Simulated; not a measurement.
# CsAgCl2: a trial structure relaxed, part 2 of 3

Where does CsAgCl2 go from the start given, structure reported for this formula (Cmcm, No. 63)?

DFT PBEsol, scalar-relativistic, plane waves, PAW. Earlier steps stand in the parts before.

## 3. Relaxing cell and atoms

Input file input.yaml:

```yaml
crystal:
  lattice:
    - [2.1868, -9.5995, 0.0]
    - [2.1868, 9.5995, 0.0]
    - [0.0, 0.0, 5.685]
  atoms:
    - { symbol: Cs, position: [0.417, 0.583, 0.25] }
    - { symbol: Cs, position: [0.583, 0.417, 0.75] }
    - { symbol: Ag, position: [0.1999, 0.8001, 0.25] }
    - { symbol: Ag, position: [0.8001, 0.1999, 0.75] }
    - { symbol: Cl, position: [0.7801, 0.2199, 0.25] }
    - { symbol: Cl, position: [0.2199, 0.7801, 0.75] }
    - { symbol: Cl, position: [0.0705, 0.9295, 0.25] }
    - { symbol: Cl, position: [0.9295, 0.0705, 0.75] }
basis:
  ecutwfc: 420
kpoints:
  mp_grid: { grid: [6, 6, 6] }
hamiltonian:
  xc: pbesol
scf:
  occupations: { method: gaussian, width: 0.02 }
output:
  forces: true
  stress: true
  eigenvalues: true
relax:
  adjacent_minimum: "off"
  f_tol: 0.01
  max_steps: 80
  cell: { stress_tol: 0.05 }
```

The run is started by

```sh
$ dft run input.yaml --threads 1 --pin off --max-ram 2560MiB --backend cpu --events-out ev --progress --plain --runs-dir out
```

Log:

```text
Warning: RAYON_NUM_THREADS=1 ignored (pool sized by the plan → 1); use --threads N
basis.fft_grid_basis auto: the FFT boxes are laid along the combinations [[1, 1, 0], [0, 1, 0], [0, 0, 1]] of the cell's own vectors, 4.374, 9.845 and 5.685 Å long. The dense box has 30×72×40 points. Along the cell's own vectors, as sized, it would have 72×72×40, 2.40 times as many. Of the 8 symmetry operations that the crystal satisfies within crystal.symmetry.tolerance (time reversal apart; of a slab, those that keep its plane) the dense box along the cell's own vectors carries 8, and the one as laid loses 4 of those. basis.fft_grid_basis: typed keeps the cell's own vectors: state it where this run's energies or levels are differenced outside the engine with another run's, or held beside a run that keeps those vectors.
Engine: dft, aarch64-unknown-linux-gnu
Pseudopotentials: kind: paw
Pseudopotential: Cs, paw, valence charge 9, recommended cutoff 420 eV (normal), Cs.paw
Pseudopotential: Ag, paw, valence charge 19, recommended cutoff 420 eV (normal), Ag.paw
Pseudopotential: Cl, paw, valence charge 7, recommended cutoff 420 eV (normal), Cl.paw
Functional definition: PBEsol
  exchange = pbesol_x
  correlation = pbesol_c
Crystal: 8 atoms, lattice volume = 238.681 Å³
Basis set: ecut = 420 eV, 4685 PW (Γ), FFT grids on a1+a2, a2, a3, exchange–correlation on 60×144×80 points (8 copies of the dense FFT grid, shifted against one another)
Bands: 51, of which v1, the nominal top of the filled ones, is band 42 counted from 1 (41 counted from 0)
Symmetry: 8 space group operations
Space group: Cmcm (ITA 63), of the structure as read, at distance tolerance 6.2e-5 Å
k-points: 52 of 216
Non-local potential: Cs, projectors of the file, l = 0: 3, l = 1: 2, l = 2: 2, l = 3: 2
Non-local potential: Ag, projectors of the file, l = 0: 3, l = 1: 2, l = 2: 2, l = 3: 1
Non-local potential: Cl, projectors of the file, l = 0: 2, l = 1: 2, l = 2: 2
PAW form: soft (Blöchl's): semilocal exchange-correlation on the pseudo side does not see the compensation charge
PAW frozen core: Cs, regenerated for the run's functional, and the local potential with it (the file was generated under x = pbe(κ = 0.804, μ = 0.2195149727645171), c = pbe(β = 0.06672455060314922))
PAW frozen core: Ag, regenerated for the run's functional, and the local potential with it (the file was generated under x = pbe(κ = 0.804, μ = 0.2195149727645171), c = pbe(β = 0.06672455060314922))
PAW frozen core: Cl, regenerated for the run's functional, and the local potential with it (the file was generated under x = pbe(κ = 0.804, μ = 0.2195149727645171), c = pbe(β = 0.06672455060314922))
PAW one-centre angular grid: Cs, 194 points (default); XC on 64 Gauss nodes
PAW one-centre angular grid: Ag, 590 points (default); XC on 64 Gauss nodes
PAW one-centre angular grid: Cl, 110 points (default); XC on 64 Gauss nodes
Initial density: superposition of atomic densities (neutral atoms: chi_scale 0, normalization atom), corrected by the library's trained network
Initial wavefunctions: pseudopotential atomic-orbital guess
Functional: x = pbesol(κ = 0.804, μ = 0.12345679012345678), c = pbesol(β = 0.046)
SCF iter   1: F=—  HF=-30468.926431 eV  |F-HF|=—  |Δ(HF+E_count)|=         —  Δρ=4.93e-3  dr2=7.39e-2  ethr=1.77e-3  ⟨swp⟩=9.3  Hψ=11683  notcnv=0  defer=7
preconditioner: auto → Resta (q_TF=auto, 2.292 Å⁻¹)  ε∞=4.7  [insulator: Δε(μ)=2.086 eV  Ē_g=10.040 eV  σ=0.020 eV  W_gap=1.00  n_scr=50 (ndim 8)  ℏωp=19.2 eV  f_vac=0.055  D(μ)=0.00/eV (n_scr^D=0)  ε∞_Penn≈4.7]
SCF iter   2: F=—  HF=-30468.907373 eV  |F-HF|=—  |Δ(HF+E_count)|=   1.91e-2  Δρ=1.68e-3  dr2=9.61e-3  ethr=8.79e-5  ⟨swp⟩=2.2  Hψ=4885  notcnv=0  defer=172
SCF iter   3: F=—  HF=-30468.905471 eV  |F-HF|=—  |Δ(HF+E_count)|=   1.90e-3  Δρ=5.97e-4  dr2=9.02e-4  ethr=1.14e-5  ⟨swp⟩=2.0  Hψ=4444  notcnv=0  defer=172
SCF iter   4: F=—  HF=-30468.905543 eV  |F-HF|=—  |Δ(HF+E_count)|=   7.20e-5  Δρ=2.44e-4  dr2=1.53e-4  ethr=1.07e-6  ⟨swp⟩=2.1  Hψ=3834  notcnv=0  defer=172
SCF iter   5: F=—  HF=-30468.905632 eV  |F-HF|=—  |Δ(HF+E_count)|=   8.86e-5  Δρ=4.58e-5  dr2=6.94e-6  ethr=1.82e-7  ⟨swp⟩=2.2  Hψ=3825  notcnv=0  defer=172
SCF iter   6: F=—  HF=-30468.905645 eV  |F-HF|=—  |Δ(HF+E_count)|=   1.32e-5  Δρ=1.12e-5  dr2=4.39e-7  ethr=8.26e-9  ⟨swp⟩=2.0  Hψ=4183  notcnv=0  defer=172
SCF iter   7: F=-30468.905645 eV  HF=-30468.905645 eV  |F-HF|=2.42e-8  |Δ(HF+E_count)|=   3.55e-7  Δρ=2.70e-6  dr2=2.66e-8  ethr=1.19e-10  ⟨swp⟩=11.8  Hψ=12314  notcnv=0
SCF 1 converged in 7 iterations: F = -30468.905645 eV  dr2 = 2.66e-8
relax step   1: F+E_penalty+E_count = -30468.90564528 eV  Δ(F+E_penalty+E_count) = +0.000e0 eV  max|allowed force component| = 2.651e-1 eV/Å  Δτ_max = 0.0000 Å  P = -1.177 GPa  Ω = 238.681 Å³  (7 SCF iters, dr2 threshold 1.00e-7 eV, accepted)
Crystal: 8 atoms, lattice volume = 230.977 Å³
Basis set: ecut = 420 eV, 4503 PW (Γ), FFT grids on a1+a2, a2, a3, exchange–correlation on 60×144×80 points (8 copies of the dense FFT grid, shifted against one another)
Initial density: handed on by an earlier stage of this run
Initial wavefunctions: those handed on with the density
iter 1 solved again at ethr=2.66e-5 eV; its pass at ethr=3.10e-3 eV (dr2=2.23e-2 eV) is discarded
SCF iter   1: F=—  HF=-30468.980446 eV  |F-HF|=—  |Δ(HF+E_count)|=         —  Δρ=2.66e-3  dr2=2.29e-2  ethr=2.66e-5  ⟨swp⟩=3.6  Hψ=14445  notcnv=0
preconditioner: auto → Resta (q_TF=auto, 2.305 Å⁻¹)  ε∞=4.7  [insulator: Δε(μ)=2.187 eV  Ē_g=10.194 eV  σ=0.020 eV  W_gap=1.00  n_scr=50 (ndim 8)  ℏωp=19.5 eV  f_vac=0.035  D(μ)=0.00/eV (n_scr^D=0)  ε∞_Penn≈4.7]
SCF iter   2: F=—  HF=-30468.974185 eV  |F-HF|=—  |Δ(HF+E_count)|=   6.26e-3  Δρ=1.15e-3  dr2=4.51e-3  ethr=2.66e-5  ⟨swp⟩=2.2  Hψ=4260  notcnv=0
SCF iter   3: F=—  HF=-30468.972798 eV  |F-HF|=—  |Δ(HF+E_count)|=   1.39e-3  Δρ=2.88e-4  dr2=3.18e-4  ethr=5.37e-6  ⟨swp⟩=2.1  Hψ=4310  notcnv=0
SCF iter   4: F=—  HF=-30468.972737 eV  |F-HF|=—  |Δ(HF+E_count)|=   6.05e-5  Δρ=1.84e-4  dr2=8.55e-5  ethr=3.79e-7  ⟨swp⟩=2.7  Hψ=4563  notcnv=0
SCF iter   5: F=—  HF=-30468.972715 eV  |F-HF|=—  |Δ(HF+E_count)|=   2.19e-5  Δρ=4.32e-5  dr2=4.81e-6  ethr=1.02e-7  ⟨swp⟩=2.0  Hψ=4732  notcnv=0
SCF iter   6: F=-30468.972717 eV  HF=-30468.972717 eV  |F-HF|=8.47e-8  |Δ(HF+E_count)|=   1.24e-6  Δρ=7.03e-6  dr2=1.05e-7  ethr=9.52e-10  ⟨swp⟩=8.8  Hψ=12178  notcnv=0
SCF 2 converged in 6 iterations: F = -30468.972717 eV  dr2 = 1.05e-7
relax step   2: F+E_penalty+E_count = -30468.97271676 eV  Δ(F+E_penalty+E_count) = -6.707e-2 eV  max|allowed force component| = 8.775e-2 eV/Å  Δτ_max = 0.0784 Å  P = -0.320 GPa  Ω = 230.977 Å³  energy of the carried Pulay correction = +4.200e-4 eV  (6 SCF iters, dr2 threshold 8.00e-7 eV, accepted)
Crystal: 8 atoms, lattice volume = 227.883 Å³
Basis set: ecut = 420 eV, 4475 PW (Γ), FFT grids on a1+a2, a2, a3, exchange–correlation on 60×144×80 points (8 copies of the dense FFT grid, shifted against one another)
iter 1 solved again at ethr=1.31e-5 eV; its pass at ethr=3.10e-3 eV (dr2=1.10e-2 eV) is discarded
SCF iter   1: F=—  HF=-30468.983668 eV  |F-HF|=—  |Δ(HF+E_count)|=         —  Δρ=1.84e-3  dr2=1.10e-2  ethr=1.31e-5  ⟨swp⟩=3.1  Hψ=14394  notcnv=0
preconditioner: auto → Resta (q_TF=auto, 2.310 Å⁻¹)  ε∞=4.3  [insulator: Δε(μ)=2.235 eV  Ē_g=11.182 eV  σ=0.020 eV  W_gap=1.00  n_scr=50 (ndim 8)  ℏωp=20.3 eV  f_vac=0.033  D(μ)=0.00/eV (n_scr^D=0)  ε∞_Penn≈4.3]
SCF iter   2: F=—  HF=-30468.980742 eV  |F-HF|=—  |Δ(HF+E_count)|=   2.93e-3  Δρ=8.07e-4  dr2=1.91e-3  ethr=1.30e-5  ⟨swp⟩=2.1  Hψ=3759  notcnv=0
SCF iter   3: F=—  HF=-30468.980218 eV  |F-HF|=—  |Δ(HF+E_count)|=   5.25e-4  Δρ=1.67e-4  dr2=6.22e-5  ethr=2.28e-6  ⟨swp⟩=2.0  Hψ=4132  notcnv=0
SCF iter   4: F=—  HF=-30468.980225 eV  |F-HF|=—  |Δ(HF+E_count)|=   7.48e-6  Δρ=8.94e-5  dr2=1.76e-5  ethr=7.41e-8  ⟨swp⟩=2.5  Hψ=4683  notcnv=0
SCF iter   5: F=—  HF=-30468.980221 eV  |F-HF|=—  |Δ(HF+E_count)|=   3.54e-6  Δρ=2.12e-5  dr2=1.34e-6  ethr=2.10e-8  ⟨swp⟩=2.0  Hψ=4732  notcnv=0
SCF iter   6: F=-30468.980222 eV  HF=-30468.980222 eV  |F-HF|=2.53e-8  |Δ(HF+E_count)|=   4.58e-7  Δρ=4.63e-6  dr2=4.71e-8  ethr=5.73e-10  ⟨swp⟩=7.4  Hψ=11761  notcnv=0
SCF 3 converged in 6 iterations: F = -30468.980222 eV  dr2 = 4.71e-8
relax step   3: F+E_penalty+E_count = -30468.98022193 eV  Δ(F+E_penalty+E_count) = -7.505e-3 eV  max|allowed force component| = 1.996e-2 eV/Å  Δτ_max = 0.0489 Å  P = +0.053 GPa  Ω = 227.883 Å³  energy of the carried Pulay correction = +5.926e-4 eV  (6 SCF iters, dr2 threshold 4.81e-7 eV, accepted)
Crystal: 8 atoms, lattice volume = 228.425 Å³
Basis set: ecut = 420 eV, 4479 PW (Γ), FFT grids on a1+a2, a2, a3, exchange–correlation on 60×144×80 points (8 copies of the dense FFT grid, shifted against one another)
iter 1 solved again at ethr=1.25e-6 eV; its pass at ethr=3.10e-3 eV (dr2=1.05e-3 eV) is discarded
SCF iter   1: F=—  HF=-30468.981423 eV  |F-HF|=—  |Δ(HF+E_count)|=         —  Δρ=4.34e-4  dr2=8.00e-4  ethr=1.25e-6  ⟨swp⟩=2.8  Hψ=12027  notcnv=0
preconditioner: auto → Resta (q_TF=auto, 2.309 Å⁻¹)  ε∞=4.3  [insulator: Δε(μ)=2.249 eV  Ē_g=11.186 eV  σ=0.020 eV  W_gap=1.00  n_scr=50 (ndim 8)  ℏωp=20.3 eV  f_vac=0.034  D(μ)=0.00/eV (n_scr^D=0)  ε∞_Penn≈4.3]
SCF iter   2: F=—  HF=-30468.981232 eV  |F-HF|=—  |Δ(HF+E_count)|=   1.91e-4  Δρ=1.94e-4  dr2=1.81e-4  ethr=9.52e-7  ⟨swp⟩=2.0  Hψ=4030  notcnv=0
SCF iter   3: F=—  HF=-30468.981181 eV  |F-HF|=—  |Δ(HF+E_count)|=   5.03e-5  Δρ=5.04e-5  dr2=1.32e-5  ethr=2.16e-7  ⟨swp⟩=2.0  Hψ=4110  notcnv=0
SCF iter   4: F=—  HF=-30468.981184 eV  |F-HF|=—  |Δ(HF+E_count)|=   2.68e-6  Δρ=3.16e-5  dr2=2.94e-6  ethr=1.58e-8  ⟨swp⟩=2.0  Hψ=4339  notcnv=0
SCF iter   5: F=—  HF=-30468.981184 eV  |F-HF|=—  |Δ(HF+E_count)|=   4.35e-7  Δρ=9.68e-6  dr2=2.31e-7  ethr=3.50e-9  ⟨swp⟩=2.0  Hψ=4732  notcnv=0
SCF iter   6: F=-30468.981184 eV  HF=-30468.981184 eV  |F-HF|=1.24e-8  |Δ(HF+E_count)|=   1.26e-7  Δρ=2.26e-6  dr2=1.17e-8  ethr=9.88e-11  ⟨swp⟩=7.2  Hψ=11511  notcnv=0
SCF 4 converged in 6 iterations: F = -30468.981184 eV  dr2 = 1.17e-8
relax step   4: F+E_penalty+E_count = -30468.98118386 eV  Δ(F+E_penalty+E_count) = -9.619e-4 eV  max|allowed force component| = 1.829e-2 eV/Å  Δτ_max = 0.0130 Å  P = +0.024 GPa  Ω = 228.425 Å³  energy of the carried Pulay correction = +5.622e-4 eV  (6 SCF iters, dr2 threshold 8.30e-8 eV, accepted)
Crystal: 8 atoms, lattice volume = 228.586 Å³
iter 1 solved again at ethr=8.75e-7 eV; its pass at ethr=3.10e-3 eV (dr2=7.35e-4 eV) is discarded
SCF iter   1: F=—  HF=-30468.981601 eV  |F-HF|=—  |Δ(HF+E_count)|=         —  Δρ=3.81e-4  dr2=7.48e-4  ethr=8.75e-7  ⟨swp⟩=2.9  Hψ=13288  notcnv=0
preconditioner: auto → Resta (q_TF=auto, 2.309 Å⁻¹)  ε∞=4.3  [insulator: Δε(μ)=2.244 eV  Ē_g=11.185 eV  σ=0.020 eV  W_gap=1.00  n_scr=50 (ndim 8)  ℏωp=20.3 eV  f_vac=0.035  D(μ)=0.00/eV (n_scr^D=0)  ε∞_Penn≈4.3]
SCF iter   2: F=—  HF=-30468.981421 eV  |F-HF|=—  |Δ(HF+E_count)|=   1.80e-4  Δρ=1.69e-4  dr2=1.56e-4  ethr=8.75e-7  ⟨swp⟩=2.3  Hψ=3589  notcnv=0
SCF iter   3: F=—  HF=-30468.981380 eV  |F-HF|=—  |Δ(HF+E_count)|=   4.09e-5  Δρ=3.39e-5  dr2=3.61e-6  ethr=1.86e-7  ⟨swp⟩=2.1  Hψ=4093  notcnv=0
SCF iter   4: F=—  HF=-30468.981380 eV  |F-HF|=—  |Δ(HF+E_count)|=   2.63e-7  Δρ=1.55e-5  dr2=6.15e-7  ethr=4.30e-9  ⟨swp⟩=2.0  Hψ=4216  notcnv=0
SCF iter   5: F=—  HF=-30468.981380 eV  |F-HF|=—  |Δ(HF+E_count)|=   4.53e-8  Δρ=6.18e-6  dr2=1.03e-7  ethr=7.32e-10  ⟨swp⟩=2.0  Hψ=4732  notcnv=0
SCF iter   6: F=-30468.981380 eV  HF=-30468.981380 eV  |F-HF|=4.40e-9  |Δ(HF+E_count)|=   3.76e-8  Δρ=1.84e-6  dr2=9.10e-9  ethr=2.49e-11  ⟨swp⟩=7.4  Hψ=11096  notcnv=0
SCF 5 converged in 6 iterations: F = -30468.981380 eV  dr2 = 9.10e-9
relax step   5: F+E_penalty+E_count = -30468.98137985 eV  Δ(F+E_penalty+E_count) = -1.960e-4 eV  max|allowed force component| = 4.651e-3 eV/Å  Δτ_max = 0.0075 Å  P = +0.003 GPa  Ω = 228.586 Å³  energy of the carried Pulay correction = +5.532e-4 eV  (6 SCF iters, dr2 threshold 2.09e-8 eV, accepted)
Initial wavefunctions: pseudopotential atomic-orbital guess (no wavefunctions were taken with the density)
iter 1 solved again at ethr=3.65e-7 eV; its pass at ethr=3.10e-3 eV (dr2=3.06e-4 eV) is discarded
SCF iter   1: F=—  HF=-30468.980756 eV  |F-HF|=—  |Δ(HF+E_count)|=         —  Δρ=4.66e-5  dr2=7.46e-7  ethr=3.65e-7  ⟨swp⟩=3.8  Hψ=18827  notcnv=0
preconditioner: auto → Resta (q_TF=auto, 2.309 Å⁻¹)  ε∞=4.3  [insulator: Δε(μ)=2.241 eV  Ē_g=11.184 eV  σ=0.020 eV  W_gap=1.00  n_scr=50 (ndim 8)  ℏωp=20.3 eV  f_vac=0.035  D(μ)=0.00/eV (n_scr^D=0)  ε∞_Penn≈4.3]
SCF iter   2: F=—  HF=-30468.980781 eV  |F-HF|=—  |Δ(HF+E_count)|=   2.51e-5  Δρ=2.25e-5  dr2=2.27e-7  ethr=8.89e-10  ⟨swp⟩=2.0  Hψ=4838  notcnv=0
SCF iter   3: F=—  HF=-30468.980781 eV  |F-HF|=—  |Δ(HF+E_count)|=   2.07e-7  Δρ=6.68e-6  dr2=1.51e-8  ethr=2.70e-10  ⟨swp⟩=2.0  Hψ=3523  notcnv=0
SCF iter   4: F=—  HF=-30468.980781 eV  |F-HF|=—  |Δ(HF+E_count)|=   1.93e-8  Δρ=4.58e-7  dr2=3.47e-10  ethr=1.80e-11  ⟨swp⟩=2.0  Hψ=4836  notcnv=0
SCF iter   5: F=-30468.980781 eV  HF=-30468.980781 eV  |F-HF|=3.27e-11  |Δ(HF+E_count)|=  5.75e-10  Δρ=1.34e-7  dr2=6.80e-11  ethr=1.00e-12  ⟨swp⟩=6.1  Hψ=10096  notcnv=0
SCF 6 converged in 5 iterations: F = -30468.980781 eV  dr2 = 6.80e-11
relax step   6: F+E_penalty+E_count = -30468.98078149 eV  Δ(F+E_penalty+E_count) = +5.984e-4 eV  max|allowed force component| = 4.616e-3 eV/Å  Δτ_max = 0.0000 Å  P = +0.005 GPa  Ω = 228.586 Å³  stress off target by 1.50e-2 GPa  SCF on the basis re-selected at this cell (its energy is not comparable with the rows above)  (5 SCF iters)
basis re-selected at this cell: Δ(F+E_penalty+E_count) = +5.984e-4 eV, ΔP = +0.002 GPa vs the last step (what re-selecting the basis moved, of the pressure what is left beyond the Pulay correction that the steps carried, after the strain that the cell walked since its last selection, with what the two solves' SCF thresholds leave and, on support functions, any second-order correction that the steps lacked; it is no measure of the basis error at this ecutwfc). This SCF's stress stands 1.50e-2 GPa from its target on what of the cell is left free (relax.cell.stress_tol is 5.00e-2 GPa) and its largest allowed force component is 4.62e-3 eV/Å (relax.f_tol is 1.00e-2 eV/Å): within both
SCF converged after 5 iterations
Free energy (F): -30468.980781 eV
Harris-Foulkes:  -30468.980781 eV  (|F-HF|=3.27e-11)
Internal energy: -30468.980781 eV  (E = F + TS)
E sigma→0 (E₀):  -30468.980781 eV
Fermi energy:    6.600422 eV
--- Per-component energies (eV) ---
  E_band       = -923.287281
  E_kinetic    = 1986.238996
  E_local      = -10448.176274  (includes V_loc(G=0)·N_el)
  E_nonlocal   = 350.086153
  E_hartree    = 4628.385087
  E_xc         = -1134.865715
  E_vxc        = -1204.173096  (∫ρ·V_xc dr)
  E_paw        = -20209.256642  (= ΣΔE_a)
  E_vpaw       = -864.033750  (= ΣTr[D̂ρ^β])
  E_aug_tail   = 0.000954  (compensation charges beyond the density's cutoff)
  E_ewald      = -5642.640868
  E_core_change = 1.247527  (= ΣΔE_core)
  E_smearing   = -0.000000  (= −TS)
  E_closure    = -0.000000  (closes the sum)
  Σ components = -30468.980781   (vs F -30468.980781, Δ=0.00e0)
--- Forces (eV/Å), atoms counted from 1 ---
  atom   1  Cs     0.00000000    -0.00408822    -0.00000000
  atom   2  Cs    -0.00000000     0.00408822     0.00000000
  atom   3  Ag    -0.00000000     0.00461607     0.00000000
  atom   4  Ag     0.00000000    -0.00461607    -0.00000000
  atom   5  Cl     0.00000000     0.00444301     0.00000000
  atom   6  Cl    -0.00000000    -0.00444301    -0.00000000
  atom   7  Cl    -0.00000000    -0.00227589    -0.00000000
  atom   8  Cl     0.00000000     0.00227589     0.00000000
  max |Σ_I F_I| component: 2.17e-18 eV/Å
--- Stress (GPa, compression-positive) ---
        0.003205       0.000000      -0.000000
        0.000000       0.014969      -0.000000
       -0.000000      -0.000000      -0.004389
  P = ⅓ Tr σ = 0.0046 GPa (0.046 kbar)
--- Band table (eV; the first three rows and the last of 52) ---
  k-point 0: bands = ["-84.1054", "-84.1054", "-47.6811", "-47.6807", "-47.6622", "-47.6616", "-47.6359", "-47.6349", "-15.0218", "-14.9671", "-9.2589", "-8.7993", "-8.5003", "-8.3868", "-2.0583", "-2.0530", "-1.7914", "-1.7577", "-1.6662", "-1.5577", "1.1872", "1.3089", "1.6796", "1.8023", "1.8145", "1.8947", "2.0511", "2.9934", "3.0013", "3.1389", "3.4461", "3.4573", "3.4975", "3.5137", "3.7492", "3.9490", "4.0894", "4.2581", "4.6106", "4.8216", "5.0207", "5.0920", "7.7209", "8.8975", "9.9542", "10.0840", "10.5683", "10.7337", "10.8242", "11.4969", "11.6881"]
  k-point 1: bands = ["-84.1054", "-84.1054", "-47.6811", "-47.6807", "-47.6621", "-47.6617", "-47.6358", "-47.6350", "-15.0168", "-14.9694", "-9.2247", "-8.8253", "-8.5028", "-8.4057", "-2.0448", "-2.0197", "-1.7630", "-1.7489", "-1.6522", "-1.5578", "1.1907", "1.2133", "1.7474", "1.7666", "1.7914", "1.8977", "2.0158", "2.7040", "2.9523", "3.0448", "3.1478", "3.3587", "3.5097", "3.5142", "3.7473", "4.1197", "4.2619", "4.3638", "4.8440", "4.8460", "4.9970", "5.0856", "8.0440", "9.0686", "10.0423", "10.0864", "10.8364", "10.9513", "11.1057", "11.4015", "11.7247"]
  k-point 2: bands = ["-84.1054", "-84.1054", "-47.6810", "-47.6808", "-47.6620", "-47.6618", "-47.6356", "-47.6351", "-15.0040", "-14.9766", "-9.1330", "-8.9009", "-8.5027", "-8.4481", "-2.0104", "-1.9722", "-1.7149", "-1.7064", "-1.6185", "-1.5634", "1.1385", "1.2930", "1.5922", "1.7538", "1.7978", "1.8955", "1.9487", "1.9520", "2.9023", "2.9455", "3.1554", "3.2515", "3.5269", "3.5387", "3.7480", "3.9402", "4.5551", "4.6451", "4.9065", "4.9133", "5.0578", "5.1149", "8.8674", "9.4574", "10.2065", "10.2305", "11.3875", "11.4003", "11.5313", "11.7033", "11.9115"]
  k-point 51: bands = ["-84.1054", "-84.1054", "-47.6809", "-47.6809", "-47.6619", "-47.6619", "-47.6354", "-47.6354", "-14.9889", "-14.9889", "-9.0155", "-9.0155", "-8.4829", "-8.4829", "-1.9477", "-1.9477", "-1.7115", "-1.7115", "-1.5834", "-1.5834", "1.3993", "1.3993", "1.4143", "1.4143", "1.6587", "1.6587", "2.0357", "2.0357", "2.7785", "2.7785", "3.2135", "3.2135", "3.5443", "3.5443", "3.9105", "3.9105", "4.7009", "4.7009", "4.9540", "4.9540", "5.0135", "5.0135", "9.7965", "9.7965", "10.6835", "10.6835", "11.0570", "11.0570", "11.7183", "11.7183", "12.1880"]
--- Relaxed structure (5 steps of the walk, 5 accepted, 1 SCFs on fresh bases) ---
  F+E_penalty+E_count = -30468.98078149 eV   max|allowed force component| = 4.616e-3 eV/Å   (the final SCF, on the basis selected at the relaxed cell)
  cell:  # Å, volume = 228.5855 Å³
    - [2.183660405205321, -9.441656738662557, 0.0]
    - [2.183660405205321, 9.441656738662557, 0.0]
    - [0.0, 0.0, 5.543517186595757]
  atoms:
    - { symbol: Cs, position: [0.4136246471141118, 0.5863753528858882, 0.25] }
    - { symbol: Cs, position: [0.5863753528858882, 0.4136246471141118, 0.7500000000000001] }
    - { symbol: Ag, position: [0.19959026208845226, 0.8004097379115476, 0.25] }
    - { symbol: Ag, position: [0.8004097379115476, 0.19959026208845226, 0.7500000000000001] }
    - { symbol: Cl, position: [0.7725254475202754, 0.22747455247972448, 0.25] }
    - { symbol: Cl, position: [0.22747455247972448, 0.7725254475202754, 0.7500000000000001] }
    - { symbol: Cl, position: [0.06820447713403721, 0.9317955228659627, 0.25] }
    - { symbol: Cl, position: [0.9317955228659627, 0.06820447713403721, 0.7500000000000001] }
```

Run time: 3.9 min. Hardware: 1 thread of Arm Neoverse V1, shared host; peak memory 0.75 GiB.

The steps of the relaxation:

| step | energy from step 1 (eV/cell) | largest force component (eV/Å) | pressure (GPa) | volume (Å³) |
| --- | --- | --- | --- | --- |
| 1 | 0.0000 | 0.2651 | -1.18 | 238.68 |
| 2 | -0.0671 | 0.0877 | -0.32 | 230.98 |
| 3 | -0.0746 | 0.0200 | 0.05 | 227.88 |
| 4 | -0.0755 | 0.0183 | 0.02 | 228.43 |
| 5 | -0.0757 | 0.0047 | 0.00 | 228.59 |
| 6 | -0.0751 | 0.0046 | 0.00 | 228.59 |

Step 1 is the start. Step 6 repeats the geometry before it on a plane-wave basis chosen anew for that cell, so its energy need not be comparable with the rows above.

Lengths and angles in the start's conventional setting:

|  | before | after | change |
| --- | --- | --- | --- |
| a (Å) | 4.374 | 4.367 | -0.1 % |
| b (Å) | 19.199 | 18.883 | -1.6 % |
| c (Å) | 5.685 | 5.544 | -2.5 % |
| volume (Å³/atom) | 29.84 | 28.57 | -4.2 % |
| shortest distance (Å) | 2.484 | 2.481 | -0.1 % |
| space group (0.01 Å) | Cmcm | Cmcm | same |

Forces and stress were held to the start's 8 operations: a distortion of lower symmetry was not tested.

[end of part 2 of 3]
